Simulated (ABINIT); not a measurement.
Write the native input for ABINIT 10.8.3 (patched build) that does the following.

* Task: single point
* Functional: PBE
* Potentials or basis: PseudoDojo NC SR PBE v0.4.1 standard
* Cutoff: 952 eV
* k mesh: 8 × 8 × 6
* Occupations: fermi-dirac, width 0.05 eV
* Spin: no spin polarisation

Crystal: NbB2.

```
CELL_PARAMETERS angstrom
3.08600 0.00000 0.00000
-1.54300 2.67255 0.00000
0.00000 0.00000 3.30600
ATOMIC_POSITIONS crystal
Nb 0.00000 0.00000 0.00000
B 0.66667 0.33333 0.50000
B 0.33333 0.66667 0.50000
```

These files were run (other wordings do the same):

run.abi

```
# Pseudopotentials
pp_dirpath "./"
pseudos "Nb.upf, B.upf"

# Structure
acell 3.086 3.086 3.306 Angstrom
rprim
     1.0000000000     0.0000000000     0.0000000000
    -0.5000000000     0.8660254038     0.0000000000
     0.0000000000     0.0000000000     1.0000000000
ntypat 2
znucl 41 5
natom 3
typat 1 2 2
xcart
     0.0000000000     0.0000000000     0.0000000000
     2.9158474106     1.6834652871     3.1237172840
    -0.0000000003     3.3669305747     3.1237172840

# Plane-wave basis
ecut 35.0

# k points
kptopt 1
ngkpt 8 8 6
nshiftk 1
shiftk 0.0 0.0 0.0

# Exchange and correlation
ixc 11

# Bands and occupations
nband 14
occopt 3
tsmear 0.00183747

# SCF cycle
nstep 100
tolvrs 1.0e-10

# Output
iomode 3
prtwf 0
prtden 0
prteig 0
prtebands 0
```

Potentials or basis: PseudoDojo NC SR PBE v0.4.1 standard.

Launch:

```console
$ mpirun --bind-to none -np 4 abinit run.abi > log 2>&1
```

It gave:

The band gap on the k mesh is none (metal or under the smearing width). The valence electrons inside the program's atomic spheres are Nb 9.49; B 2.80.

Wall time 7.8 s on 4 MPI ranks on Arm Neoverse V2 (shared host), peak memory 0.24 GiB a rank.
